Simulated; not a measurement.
# YPt2Si2 (P4/nmm): the equilibrium volume, part 2 of 2

At what volume is YPt2Si2 (P4/nmm) free of pressure?

DFT PBE, scalar-relativistic, plane waves, PAW. Earlier steps stand in the parts before.

### 3 Full relaxation

Input file input.yaml:

```yaml
crystal:
  lattice:
    - [4.20060227, 0.0, 0.0]
    - [0.0, 4.20060227, 0.0]
    - [0.0, 0.0, 9.8085734462]
  atoms:
    - { symbol: "Y", position: [0.0, 0.5, 0.7447429455] }
    - { symbol: "Y", position: [0.5, 0.0, 0.2552570545] }
    - { symbol: Si, position: [0.0, 0.0, 0.5] }
    - { symbol: Si, position: [0.5, 0.5, 0.5] }
    - { symbol: Si, position: [0.0, 0.5, 0.1331408368] }
    - { symbol: Si, position: [0.5, 0.0, 0.8668591632] }
    - { symbol: Pt, position: [0.0, 0.0, 0.0] }
    - { symbol: Pt, position: [0.5, 0.5, 0.0] }
    - { symbol: Pt, position: [0.0, 0.5, 0.377244246] }
    - { symbol: Pt, position: [0.5, 0.0, 0.622755754] }
basis:
  ecutwfc: 420
kpoints:
  mp_grid: { grid: [8, 8, 4] }
hamiltonian:
  xc: pbe
scf:
  occupations: { method: gaussian, width: 0.05 }
output:
  forces: true
  stress: true
  eigenvalues: true
relax:
  adjacent_minimum: "off"
  f_tol: 0.01
  max_steps: 50
  cell: { stress_tol: 0.1 }
```

The run is started by

```sh
$ dft run input.yaml --threads 8 --pin off --max-ram 14336MiB --backend cpu --events-out ev --progress --plain --runs-dir out
```

Output:

```text
Warning: RAYON_NUM_THREADS=8 ignored (pool sized by the plan → 8); use --threads N
Engine: dft, aarch64-unknown-linux-gnu
Pseudopotentials: kind: paw
Pseudopotential: Y, paw, valence charge 11, recommended cutoff 420 eV (normal), Y.paw
Pseudopotential: Si, paw, valence charge 4, recommended cutoff 420 eV (normal), Si.paw
Pseudopotential: Pt, paw, valence charge 18, recommended cutoff 420 eV (normal), Pt.paw
Functional definition: PBE
  parameter kappa = 0.804
  parameter beta = 0.06672455060314922
  exchange = pbe_x(kappa = kappa, mu = beta*pi^2/3)
  correlation = pbe_c(beta = beta)
Crystal: 10 atoms, lattice volume = 173.073 Å³
Basis set: ecut = 420 eV, 3373 PW (Γ), exchange–correlation on 60×60×144 points (8 copies of the dense FFT grid, shifted against one another)
Bands: 66, of which v1, the nominal top of the filled ones, is band 55 counted from 1 (54 counted from 0)
Symmetry: 16 space group operations
Space group: P4/nmm (ITA 129), of the structure as read, at distance tolerance 5.6e-5 Å
k-points: 45 of 256
Non-local potential: Y, projectors of the file, l = 0: 3, l = 1: 2, l = 2: 2, l = 3: 1
Non-local potential: Si, projectors of the file, l = 0: 2, l = 1: 2, l = 2: 2
Non-local potential: Pt, projectors of the file, l = 0: 3, l = 1: 2, l = 2: 2, l = 3: 1
PAW form: soft (Blöchl's): semilocal exchange-correlation on the pseudo side does not see the compensation charge
PAW one-centre angular grid: Y, 590 points (default); XC on 64 Gauss nodes
PAW one-centre angular grid: Si, 110 points (default); XC on 64 Gauss nodes
PAW one-centre angular grid: Pt, 590 points (default); XC on 64 Gauss nodes
Initial density: superposition of atomic densities (neutral atoms: chi_scale 0, normalization atom), corrected by the library's trained network
Initial wavefunctions: pseudopotential atomic-orbital guess
Functional: x = pbe(κ = 0.804, μ = 0.2195149727645171), c = pbe(β = 0.06672455060314922)
SCF iter   1: F=—  HF=-60343.576317 eV  |F-HF|=—  |Δ(HF+E_count)|=         —  Δρ=3.84e-3  dr2=2.28e-2  ethr=1.77e-3  ⟨swp⟩=6.1  Hψ=10839  notcnv=0  defer=42
preconditioner: auto → Kerker (q_TF=auto, 2.530 Å⁻¹)  [metal: Δε(μ)=0.011 eV  Ē_g=10.091 eV  σ=0.050 eV  W_gap=0.12  n_scr=54 (ndim 8)  ℏωp=24.3 eV  f_vac=0.000  D(μ)=5.59/eV (n_scr^D=38)]
SCF iter   2: F=—  HF=-60343.578188 eV  |F-HF|=—  |Δ(HF+E_count)|=   1.87e-3  Δρ=2.09e-3  dr2=6.72e-3  ethr=2.07e-5  ⟨swp⟩=1.8  Hψ=4078  notcnv=0  defer=80
SCF iter   3: F=—  HF=-60343.578454 eV  |F-HF|=—  |Δ(HF+E_count)|=   2.66e-4  Δρ=5.29e-4  dr2=1.14e-3  ethr=6.11e-6  ⟨swp⟩=2.6  Hψ=3887  notcnv=0  defer=80
SCF iter   4: F=—  HF=-60343.578370 eV  |F-HF|=—  |Δ(HF+E_count)|=   8.42e-5  Δρ=1.70e-4  dr2=6.46e-5  ethr=1.04e-6  ⟨swp⟩=2.3  Hψ=3533  notcnv=0  defer=80
SCF iter   5: F=—  HF=-60343.578323 eV  |F-HF|=—  |Δ(HF+E_count)|=   4.71e-5  Δρ=4.86e-5  dr2=2.14e-5  ethr=5.87e-8  ⟨swp⟩=2.0  Hψ=3961  notcnv=0  defer=80
SCF iter   6: F=—  HF=-60343.578322 eV  |F-HF|=—  |Δ(HF+E_count)|=   1.04e-6  Δρ=2.86e-5  dr2=2.24e-6  ethr=1.95e-8  ⟨swp⟩=2.0  Hψ=3026  notcnv=0  defer=80
SCF iter   7: F=—  HF=-60343.578322 eV  |F-HF|=—  |Δ(HF+E_count)|=   1.92e-7  Δρ=1.65e-5  dr2=1.75e-6  ethr=2.03e-9  ⟨swp⟩=2.0  Hψ=4679  notcnv=0  defer=80
SCF iter   8: F=-60343.578321 eV  HF=-60343.578321 eV  |F-HF|=7.80e-8  |Δ(HF+E_count)|=   1.36e-7  Δρ=3.42e-6  dr2=8.88e-8  ethr=9.09e-11  ⟨swp⟩=8.4  Hψ=11626  notcnv=0
SCF 1 converged in 8 iterations: F = -60343.578321 eV  dr2 = 8.88e-8
relax step   1: F+E_penalty+E_count = -60343.57832142 eV  Δ(F+E_penalty+E_count) = +0.000e0 eV  max|allowed force component| = 1.373e-1 eV/Å  Δτ_max = 0.0000 Å  P = +1.212 GPa  Ω = 173.073 Å³  (8 SCF iters, dr2 threshold 1.00e-7 eV, accepted)
Crystal: 10 atoms, lattice volume = 174.777 Å³
Initial density: handed on by an earlier stage of this run
Initial wavefunctions: those handed on with the density
iter 1 solved again at ethr=3.17e-5 eV; its pass at ethr=3.10e-3 eV (dr2=3.49e-2 eV) is discarded
SCF iter   1: F=—  HF=-60343.587956 eV  |F-HF|=—  |Δ(HF+E_count)|=         —  Δρ=2.31e-3  dr2=3.53e-2  ethr=3.17e-5  ⟨swp⟩=1.8  Hψ=12210  notcnv=0
preconditioner: auto → Kerker (q_TF=auto, 2.526 Å⁻¹)  [metal: Δε(μ)=0.013 eV  Ē_g=10.054 eV  σ=0.050 eV  W_gap=0.14  n_scr=54 (ndim 8)  ℏωp=24.2 eV  f_vac=0.000  D(μ)=5.69/eV (n_scr^D=46)]
SCF iter   2: F=—  HF=-60343.584362 eV  |F-HF|=—  |Δ(HF+E_count)|=   3.59e-3  Δρ=7.77e-4  dr2=3.31e-3  ethr=3.17e-5  ⟨swp⟩=1.2  Hψ=2982  notcnv=0
SCF iter   3: F=—  HF=-60343.584080 eV  |F-HF|=—  |Δ(HF+E_count)|=   2.83e-4  Δρ=4.05e-4  dr2=1.81e-3  ethr=3.01e-6  ⟨swp⟩=1.1  Hψ=2973  notcnv=0
SCF iter   4: F=—  HF=-60343.583876 eV  |F-HF|=—  |Δ(HF+E_count)|=   2.03e-4  Δρ=1.34e-4  dr2=1.22e-4  ethr=1.64e-6  ⟨swp⟩=1.9  Hψ=3070  notcnv=0
SCF iter   5: F=—  HF=-60343.583817 eV  |F-HF|=—  |Δ(HF+E_count)|=   5.96e-5  Δρ=7.40e-5  dr2=4.36e-5  ethr=1.11e-7  ⟨swp⟩=2.5  Hψ=4159  notcnv=0
SCF iter   6: F=-60343.583814 eV  HF=-60343.583814 eV  |F-HF|=2.04e-7  |Δ(HF+E_count)|=   3.15e-6  Δρ=1.35e-5  dr2=4.86e-7  ethr=9.09e-10  ⟨swp⟩=5.7  Hψ=13297  notcnv=0
SCF 2 converged in 6 iterations: F = -60343.583814 eV  dr2 = 4.86e-7
relax step   2: F+E_penalty+E_count = -60343.58381354 eV  Δ(F+E_penalty+E_count) = -5.492e-3 eV  max|allowed force component| = 3.897e-2 eV/Å  Δτ_max = 0.0052 Å  P = -0.425 GPa  Ω = 174.777 Å³  energy of the carried Pulay correction = -4.555e-4 eV  (6 SCF iters, dr2 threshold 1.00e-6 eV, accepted)
Crystal: 10 atoms, lattice volume = 174.277 Å³
iter 1 solved again at ethr=1.86e-6 eV; its pass at ethr=3.10e-3 eV (dr2=2.05e-3 eV) is discarded
SCF iter   1: F=—  HF=-60343.585448 eV  |F-HF|=—  |Δ(HF+E_count)|=         —  Δρ=8.21e-4  dr2=2.11e-3  ethr=1.86e-6  ⟨swp⟩=3.0  Hψ=11844  notcnv=0
preconditioner: auto → Kerker (q_TF=auto, 2.527 Å⁻¹)  [metal: Δε(μ)=0.016 eV  Ē_g=10.048 eV  σ=0.050 eV  W_gap=0.18  n_scr=54 (ndim 8)  ℏωp=24.2 eV  f_vac=0.000  D(μ)=5.40/eV (n_scr^D=38)]
SCF iter   2: F=—  HF=-60343.585123 eV  |F-HF|=—  |Δ(HF+E_count)|=   3.25e-4  Δρ=3.40e-4  dr2=5.39e-4  ethr=1.86e-6  ⟨swp⟩=2.0  Hψ=3884  notcnv=0
SCF iter   3: F=—  HF=-60343.585059 eV  |F-HF|=—  |Δ(HF+E_count)|=   6.40e-5  Δρ=1.85e-4  dr2=1.96e-4  ethr=4.90e-7  ⟨swp⟩=1.0  Hψ=2971  notcnv=0
SCF iter   4: F=—  HF=-60343.584984 eV  |F-HF|=—  |Δ(HF+E_count)|=   7.50e-5  Δρ=7.49e-5  dr2=3.92e-5  ethr=1.79e-7  ⟨swp⟩=2.0  Hψ=4266  notcnv=0
SCF iter   5: F=—  HF=-60343.584981 eV  |F-HF|=—  |Δ(HF+E_count)|=   3.45e-6  Δρ=2.28e-5  dr2=2.16e-6  ethr=3.57e-8  ⟨swp⟩=1.3  Hψ=3017  notcnv=0
SCF iter   6: F=-60343.584980 eV  HF=-60343.584980 eV  |F-HF|=1.52e-7  |Δ(HF+E_count)|=   1.90e-7  Δρ=1.07e-5  dr2=2.28e-7  ethr=4.57e-10  ⟨swp⟩=7.0  Hψ=12303  notcnv=0
SCF 3 converged in 6 iterations: F = -60343.584980 eV  dr2 = 2.28e-7
relax step   3: F+E_penalty+E_count = -60343.58498027 eV  Δ(F+E_penalty+E_count) = -1.167e-3 eV  max|allowed force component| = 2.055e-2 eV/Å  Δτ_max = 0.0036 Å  P = -0.021 GPa  Ω = 174.277 Å³  energy of the carried Pulay correction = -3.223e-4 eV  (6 SCF iters, dr2 threshold 5.03e-7 eV, accepted)
Crystal: 10 atoms, lattice volume = 174.235 Å³
iter 1 solved again at ethr=7.35e-8 eV; its pass at ethr=3.10e-3 eV (dr2=8.08e-5 eV) is discarded
SCF iter   1: F=—  HF=-60343.585061 eV  |F-HF|=—  |Δ(HF+E_count)|=         —  Δρ=1.32e-4  dr2=7.93e-5  ethr=7.35e-8  ⟨swp⟩=2.2  Hψ=10734  notcnv=0
preconditioner: auto → Kerker (q_TF=auto, 2.527 Å⁻¹)  [metal: Δε(μ)=0.015 eV  Ē_g=10.053 eV  σ=0.050 eV  W_gap=0.17  n_scr=54 (ndim 8)  ℏωp=24.2 eV  f_vac=0.000  D(μ)=5.49/eV (n_scr^D=38)]
SCF iter   2: F=—  HF=-60343.585020 eV  |F-HF|=—  |Δ(HF+E_count)|=   4.10e-5  Δρ=4.90e-5  dr2=4.84e-6  ethr=7.21e-8  ⟨swp⟩=1.7  Hψ=3228  notcnv=0
SCF iter   3: F=—  HF=-60343.585024 eV  |F-HF|=—  |Δ(HF+E_count)|=   3.95e-6  Δρ=2.53e-5  dr2=3.59e-6  ethr=4.40e-9  ⟨swp⟩=2.0  Hψ=4862  notcnv=0
SCF iter   4: F=—  HF=-60343.585023 eV  |F-HF|=—  |Δ(HF+E_count)|=   5.11e-7  Δρ=8.88e-6  dr2=1.41e-7  ethr=3.26e-9  ⟨swp⟩=2.0  Hψ=3205  notcnv=0
SCF iter   5: F=—  HF=-60343.585023 eV  |F-HF|=—  |Δ(HF+E_count)|=   2.80e-8  Δρ=3.08e-6  dr2=4.72e-8  ethr=2.40e-11  ⟨swp⟩=5.3  Hψ=10408  notcnv=0
SCF iter   6: F=-60343.585023 eV  HF=-60343.585023 eV  |F-HF|=7.22e-9  |Δ(HF+E_count)|=   3.09e-9  Δρ=1.52e-6  dr2=8.39e-9  ethr=2.40e-11  ⟨swp⟩=3.9  Hψ=8509  notcnv=0
SCF 4 converged in 6 iterations: F = -60343.585023 eV  dr2 = 8.39e-9
relax step   4: F+E_penalty+E_count = -60343.58502332 eV  Δ(F+E_penalty+E_count) = -4.305e-5 eV  max|allowed force component| = 8.249e-3 eV/Å  Δτ_max = 0.0009 Å  P = +0.004 GPa  Ω = 174.235 Å³  energy of the carried Pulay correction = -3.110e-4 eV  (6 SCF iters, dr2 threshold 2.64e-8 eV, accepted)
Initial wavefunctions: pseudopotential atomic-orbital guess (no wavefunctions were taken with the density)
iter 1 solved again at ethr=1.03e-6 eV; its pass at ethr=3.10e-3 eV (dr2=1.13e-3 eV) is discarded
SCF iter   1: F=—  HF=-60343.585351 eV  |F-HF|=—  |Δ(HF+E_count)|=         —  Δρ=3.36e-5  dr2=1.22e-7  ethr=1.03e-6  ⟨swp⟩=3.0  Hψ=18156  notcnv=0
eigensolver tolerance schedule: the retry pair's looser diagonalisation over-reported the residual by 9302.38 of it (diagonalisation noise at an unbounded share of the residual, at the tolerance the schedule requests for it); recorded, not acted on — ethr = c·dr2/N_el stays at c = 1.0e-1
preconditioner: auto → Kerker (q_TF=auto, 2.527 Å⁻¹)  [metal: Δε(μ)=0.014 eV  Ē_g=10.053 eV  σ=0.050 eV  W_gap=0.16  n_scr=54 (ndim 8)  ℏωp=24.2 eV  f_vac=0.000  D(μ)=5.50/eV (n_scr^D=38)]
SCF iter   2: F=—  HF=-60343.585321 eV  |F-HF|=—  |Δ(HF+E_count)|=   3.02e-5  Δρ=1.70e-5  dr2=2.71e-8  ethr=1.11e-10  ⟨swp⟩=3.0  Hψ=5690  notcnv=0
SCF iter   3: F=—  HF=-60343.585323 eV  |F-HF|=—  |Δ(HF+E_count)|=   1.73e-6  Δρ=4.85e-6  dr2=2.92e-9  ethr=2.46e-11  ⟨swp⟩=2.4  Hψ=5283  notcnv=0
SCF iter   4: F=-60343.585323 eV  HF=-60343.585323 eV  |F-HF|=1.46e-11  |Δ(HF+E_count)|=   1.51e-7  Δρ=2.99e-7  dr2=1.28e-10  ethr=1.00e-12  ⟨swp⟩=2.7  Hψ=11616  notcnv=0
SCF 5 converged in 4 iterations: F = -60343.585323 eV  dr2 = 1.28e-10
relax step   5: F+E_penalty+E_count = -60343.58532289 eV  Δ(F+E_penalty+E_count) = -2.996e-4 eV  max|allowed force component| = 8.273e-3 eV/Å  Δτ_max = 0.0000 Å  P = +0.003 GPa  Ω = 174.235 Å³  stress off target by 1.90e-2 GPa  SCF on the basis re-selected at this cell (its energy is not comparable with the rows above)  (4 SCF iters)
basis re-selected at this cell: Δ(F+E_penalty+E_count) = -2.996e-4 eV, ΔP = -0.000 GPa vs the last step (what re-selecting the basis moved, of the pressure what is left beyond the Pulay correction that the steps carried, after the strain that the cell walked since its last selection, with what the two solves' SCF thresholds leave and, on support functions, any second-order correction that the steps lacked; it is no measure of the basis error at this ecutwfc). This SCF's stress stands 1.90e-2 GPa from its target on what of the cell is left free (relax.cell.stress_tol is 1.00e-1 GPa) and its largest allowed force component is 8.27e-3 eV/Å (relax.f_tol is 1.00e-2 eV/Å): within both
SCF converged after 4 iterations
Free energy (F): -60343.585323 eV
Harris-Foulkes:  -60343.585323 eV  (|F-HF|=1.46e-11)
Internal energy: -60343.578443 eV  (E = F + TS)
E sigma→0 (E₀):  -60343.581883 eV
Entropy (-TS):   -0.006880 eV (-0.688 meV/atom)
Fermi energy:    15.416328 eV
--- Per-component energies (eV) ---
  E_band       = -1110.771037
  E_kinetic    = 3337.146684
  E_local      = -10300.705846  (includes V_loc(G=0)·N_el)
  E_nonlocal   = 987.975635
  E_hartree    = 3973.587084
  E_xc         = -1625.889670
  E_vxc        = -1811.966733  (∫ρ·V_xc dr)
  E_paw        = -45516.188992  (= ΣΔE_a)
  E_vpaw       = -1270.396148  (= ΣTr[D̂ρ^β])
  E_aug_tail   = 0.000825  (compensation charges beyond the density's cutoff)
  E_ewald      = -11199.504162
  E_smearing   = -0.006880  (= −TS)
  E_closure    = 0.000000  (closes the sum)
  Σ components = -60343.585323   (vs F -60343.585323, Δ=0.00e0)
--- Forces (eV/Å), atoms counted from 1 ---
  atom   1  Y      0.00000000     0.00000000     0.00126254
  atom   2  Y      0.00000000     0.00000000    -0.00126254
  atom   3  Si     0.00000000     0.00000000     0.00000000
  atom   4  Si    -0.00000000     0.00000000    -0.00000000
  atom   5  Si     0.00000000     0.00000000     0.00827324
  atom   6  Si    -0.00000000     0.00000000    -0.00827324
  atom   7  Pt     0.00000000     0.00000000     0.00000000
  atom   8  Pt     0.00000000     0.00000000     0.00000000
  atom   9  Pt     0.00000000     0.00000000    -0.00557912
  atom  10  Pt     0.00000000     0.00000000     0.00557912
  max |Σ_I F_I| component: 1.73e-18 eV/Å
--- Stress (GPa, compression-positive) ---
        0.014484       0.000000       0.000000
        0.000000       0.014484       0.000000
        0.000000       0.000000      -0.018979
  P = ⅓ Tr σ = 0.0033 GPa (0.033 kbar)
--- Band table (eV; the first three rows and the last of 45) ---
  k-point 0: bands = ["-83.9503", "-83.9503", "-83.4966", "-83.4886", "-38.2057", "-38.2018", "-38.1728", "-38.1728", "-38.1702", "-38.1702", "-37.8080", "-37.8080", "-37.7004", "-37.7004", "-37.6963", "-37.6743", "-27.3703", "-27.3698", "-7.4528", "-7.4364", "-7.3274", "-7.3274", "-7.3269", "-7.3269", "3.5422", "4.7116", "6.1037", "7.6617", "8.4485", "9.1185", "9.2045", "9.2045", "9.3509", "9.7256", "9.8650", "9.8773", "9.8773", "10.8674", "11.0998", "11.1461", "11.1461", "11.5128", "11.8286", "11.8286", "11.8761", "12.5344", "13.0515", "13.1231", "13.9724", "13.9724", "14.3855", "14.3855", "14.4605", "15.8656", "16.0840", "16.5198", "16.8672", "17.0047", "17.0047", "17.1618", "17.7366", "17.7366", "18.3454", "18.3749", "18.5165", "19.4574"]
  k-point 1: bands = ["-83.9503", "-83.9503", "-83.4966", "-83.4886", "-38.2057", "-38.2018", "-38.1728", "-38.1728", "-38.1702", "-38.1702", "-37.8080", "-37.8080", "-37.7004", "-37.7004", "-37.6963", "-37.6743", "-27.3702", "-27.3699", "-7.4504", "-7.4388", "-7.3275", "-7.3275", "-7.3267", "-7.3267", "3.5880", "4.5897", "6.2166", "7.6640", "8.4264", "9.1087", "9.1810", "9.1810", "9.3456", "9.7104", "9.8658", "9.9394", "9.9394", "10.8639", "11.0495", "11.0495", "11.1748", "11.5161", "11.9069", "11.9069", "11.9095", "12.0071", "13.1228", "13.7906", "13.9898", "13.9898", "14.2822", "14.2822", "14.4605", "15.7658", "16.1637", "16.4985", "16.5128", "16.7936", "17.1296", "17.1296", "17.9577", "17.9577", "18.3218", "18.5392", "18.7453", "19.1071"]
  k-point 2: bands = ["-83.9503", "-83.9503", "-83.4966", "-83.4886", "-38.2057", "-38.2018", "-38.1728", "-38.1728", "-38.1703", "-38.1703", "-37.8080", "-37.8080", "-37.7004", "-37.7004", "-37.6963", "-37.6743", "-27.3701", "-27.3700", "-7.4453", "-7.4439", "-7.3276", "-7.3276", "-7.3266", "-7.3266", "3.6427", "4.4694", "6.3217", "7.6663", "8.3951", "9.1214", "9.1600", "9.1600", "9.3249", "9.6956", "9.8665", "10.0047", "10.0047", "10.8604", "10.9587", "10.9587", "11.3327", "11.5194", "11.6257", "11.9430", "11.9744", "11.9744", "13.1225", "14.0656", "14.0656", "14.1230", "14.1230", "14.4605", "14.5358", "15.6908", "15.7205", "16.2224", "16.4729", "16.7318", "17.2704", "17.2704", "18.3023", "18.3071", "18.3071", "18.5578", "18.9294", "19.0010"]
  k-point 44: bands = ["-83.9503", "-83.9503", "-83.4926", "-83.4926", "-38.2033", "-38.2033", "-38.1746", "-38.1746", "-38.1711", "-38.1711", "-37.8203", "-37.8203", "-37.6905", "-37.6905", "-37.6850", "-37.6850", "-27.3646", "-27.3646", "-7.4238", "-7.4238", "-7.3925", "-7.3925", "-7.3907", "-7.3907", "6.4093", "6.4093", "6.4155", "6.4155", "8.3030", "8.3030", "8.5519", "8.5519", "10.7092", "10.7092", "10.8796", "10.8796", "11.0184", "11.0184", "11.0673", "11.0673", "11.1757", "11.1757", "11.6543", "11.6543", "11.7511", "11.7511", "11.9243", "11.9243", "12.5959", "12.5959", "12.8897", "12.8897", "13.4255", "13.4255", "13.9079", "13.9079", "15.0163", "15.0163", "18.2459", "18.2459", "19.1093", "19.1093", "19.6798", "19.6798", "19.8783", "19.8783"]
--- Relaxed structure (4 steps of the walk, 4 accepted, 1 SCFs on fresh bases) ---
  F+E_penalty+E_count = -60343.58532289 eV   max|allowed force component| = 8.273e-3 eV/Å   (the final SCF, on the basis selected at the relaxed cell)
  cell:  # Å, volume = 174.2345 Å³
    - [4.200949629276521, 2.1775442184298366e-34, 0.0]
    - [2.1775442184298366e-34, 4.200949629276521, 0.0]
    - [0.0, 0.0, 9.87277581619137]
  atoms:
    - { symbol: Y, position: [-6.751966949882204e-36, 0.5, 0.7456245261419419] }
    - { symbol: Y, position: [0.5, 1.2536808660258707e-36, 0.25437547385805814] }
    - { symbol: Si, position: [9.008592508728773e-36, 5.372917997253741e-37, 0.5] }
    - { symbol: Si, position: [0.5, 0.5, 0.5] }
    - { symbol: Si, position: [4.710258110925776e-36, 0.5, 0.13376893646279517] }
    - { symbol: Si, position: [0.5, 1.7909726657511751e-37, 0.8662310635372049] }
    - { symbol: Pt, position: [-3.0446535317771207e-37, 8.954863328756236e-37, -1.4369702505283164e-20] }
    - { symbol: Pt, position: [0.5, 0.5, -1.4369702505283242e-20] }
    - { symbol: Pt, position: [8.82949524215365e-36, 0.5, 0.37631841032744434] }
    - { symbol: Pt, position: [0.5, 1.7909726657511751e-37, 0.6236815896725557] }
```

Run time: 27 s. Hardware: 8 threads of Arm Neoverse V1, shared host; peak memory 1.1 GiB.

Step by step:

```
step  energy from step 1 (meV/atom)  largest force component (eV/Å)  pressure (GPa)  volume (Å³/atom)
   1                            0.0                           0.137            1.21            17.307
   2                           -0.5                           0.039           -0.43            17.478
   3                           -0.7                           0.021           -0.02            17.428
   4                           -0.7                           0.008            0.00            17.423
   5                           -0.7                           0.008            0.00            17.423
```

Step 1 is the start. Step 5 repeats the geometry before it on a plane-wave basis chosen anew for the final cell, which leaves the energy as it was.

In short: volume 17.423 Å³/atom, pressure 0.00 GPa, metallic.

### 4 The cell, before and after

The cell before and after:

| cell as typed | before | after | change |
| --- | --- | --- | --- |
| a (Å) | 4.201 | 4.201 | 0 % |
| b (Å) | 4.201 | 4.201 | 0 % |
| c (Å) | 9.809 | 9.873 | +0.7 % |
| volume (Å³/atom) | 17.307 | 17.423 | +0.7 % |
| shortest distance (Å) | 2.394 | 2.395 | 0 % |
| space group | P4/nmm | P4/nmm | same |

### 5 What came out

The summary covers parts 1 to 2. Changes of volume or cell count from the first structure of part 1.

```
         quantity                                                                      value
           volume                                                             17.423 Å³/atom
         pressure                                                                   0.00 GPa
conventional cell  a = 4.201 Å, b = 4.201 Å, c = 9.873 Å, α = 90.00°, β = 90.00°, γ = 90.00°
  gap on the mesh                                                               none (metal)
```

**Reading.** Over the 2 runs shown the cell moved from 17.31 to 17.42 Å³/atom, a change of +0.7 %, where the pressure is zero within 0.01 GPa. Spin–orbit coupling is left out, though the cell holds Pt; in elements this heavy it can shift levels and gaps by tenths of an eV.
